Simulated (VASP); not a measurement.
Input of a VASP 6.6.1 run:

The input INCAR:

```
ALGO = Fast ; EDIFF = 1E-6
ENCUT = 520 ; GGA = PE
ISIF = 2 ; ISMEAR = 0
LASPH = T ; LCHARG = F
LREAL = F ; LWAVE = F
NBANDS = 19 ; NELM = 100
PREC = Accurate ; SIGMA = 0.1
```

File KPOINTS:

```
k-points
0
Gamma
  4 4 4
```

POSCAR

```
Rb2Te
1.0
    0.0000000000      4.2811050000      4.2811050000
    4.2811050000      0.0000000000      4.2811050000
    4.2811050000      4.2811050000      0.0000000000
Rb Te
2 1
Direct
    0.2500000000      0.2500000000      0.2500000000
    0.7500000000      0.7500000000      0.7500000000
    0.0000000000      0.0000000000      0.0000000000
```

Potentials or basis: VASP PAW PBE potentials, release 64 (Rb_sv, Te).

Command:

```bash
$ cat potpaw_PBE.64/Rb_sv/POTCAR potpaw_PBE.64/Te/POTCAR > POTCAR
$ mpirun -np 1 vasp_std > vasp.out
```

**Question.** What does it give for the band gap on the k mesh?

**Answer.** 1.91 eV, indirect (least direct gap 2.10 eV).

**Question.** Estimate the pressure.

**Answer.** 0.2 GPa.

Caveat: spin-orbit coupling is left out, which moves the levels of the heavy elements. A hybrid or GW would open this gap; PBE tends to underestimate it.

Timing: the PBE single point behind this (3 atoms in its input) needed 49 s of wall time on one MPI rank of Intel Xeon Platinum 8488C (Sapphire Rapids). The host was shared with other jobs.
